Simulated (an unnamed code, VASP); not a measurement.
**HfB: VASP and the unnamed code over several settings**

```
CELL_PARAMETERS angstrom
0.00000 2.26284 2.26284
2.26284 0.00000 2.26284
2.26284 2.26284 0.00000
ATOMIC_POSITIONS crystal
Hf 0.50000 0.50000 0.50000
B 0.00000 0.00000 0.00000
```

Single points on this cell with VASP 6.6.1 and the unnamed code. Each row is one pair of runs. Alike in all rows: spin: off; k mesh: 10 × 10 × 10; smearing: fermi-dirac, width 0.05 eV.

```csv
level,"VASP's potentials, cutoff","unnamed code's potentials, cutoff","gap on the k mesh at the Fermi level (eV), VASP","gap on the k mesh at the Fermi level (eV), the unnamed code"
LDA,"VASP PAW LDA potentials, release 64 (Hf_pv, B), 520 eV","unnamed-code PAW, 420 eV",none,none
PBE,"VASP PAW PBE potentials, release 64 (Hf_pv, B), 520 eV","unnamed-code PAW, 420 eV",none,none
r2SCAN,"VASP PAW PBE potentials, release 64 (Hf_pv, B), 520 eV","unnamed-code PAW, 500 eV",none,none
```

A gap of «none» marks a metal or a gap that the smearing closes.

The unnamed code was a development build.
